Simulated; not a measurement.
## H interstitial in BP

These are results of an electronic-structure code, DFT PBE, scalar-relativistic, plane waves, PAW, not measurements. Settings: 420 eV cutoff, 2×2×2 k-mesh, shifted by half a step, Gaussian smearing of 0.01 eV, collinear spin in charge 0 alone.

Host crystal, relaxed:

```yaml
crystal:
  lattice:
    - [3.19974, 0.00000, 0.00000]
    - [-1.59987, 2.77106, 0.00000]
    - [0.00000, 0.00000, 5.30562]
  atoms:
    - { symbol: B, position: [0.66667, 0.33333, 0.50038] }
    - { symbol: B, position: [0.33333, 0.66667, 0.00038] }
    - { symbol: P, position: [0.66667, 0.33333, 0.87462] }
    - { symbol: P, position: [0.33333, 0.66667, 0.37462] }
```

Supercell of 48 atoms, rows in host cell vectors: 0 -2 -1; -2 0 -1; 2 2 -1. Atoms relax at the host's cell, keeping the symmetry that the supercell leaves at the site. The cell is small, so energies carry finite-size errors of tenths of an eV. The host's Kohn–Sham gap is 1.08 eV. Atoms are taken from and returned to the elements' standard states. Charged cells are corrected for image charges with the computed static dielectric tensor (mean 9.2) and aligned with the host's potential at far atoms (alignment terms reach 0.07 eV). No band-filling term is added, and the Fermi level counts from the host's valence band top.

Defect: H interstitial at (0.000, 0.000, 0.167) of the host cell.

(1) What is the formation energy of the neutral defect?

(2) Does the neutral defect carry a moment, and how do its surroundings relax?

(3) Charges +1, 0, -1 were computed. Which is stable where in the gap?

Results:

(1) 2.64 eV.

(2) It changes the cell's moment by 1.00 μB. The nearest neighbours before are 3 B at 2.05 Å, 3 P at 2.15 Å, 3 P at 2.41 Å; after relaxation the atoms near the site are 3 P at 2.03 Å, 3 B at 2.17 Å, 3 B at 2.41 Å; the largest move is 0.24 Å.

(3) Among the charges computed the stable one is 0 at the valence band top, changing to -1 at 0.25 eV. Other sites of the defect weren't tried. Levels between neighbouring charges: (+1/0) -0.37 eV, (0/-1) 0.25 eV.

Run times: 7 of the runs behind this (inputs of 2 to 49 atoms) took 0.82 s to 2 min of wall time each (median 6.1 s), on 1 to 8 threads of Arm Neoverse V1 (where recorded). For example: PBE single point (48 atoms), 6.1 s on 4 threads; PBE relaxation (3 runs, 49 atoms), 48 s to 2 min each on 4 threads. Launch command of the longest: `dft run input.yaml --threads 4 --pin off --max-ram 6144MiB --backend cpu --events-out ev --progress --plain --runs-dir out`. This isn't a like-for-like benchmark. Some machines were shared, so the times are rough. The program was a development build.
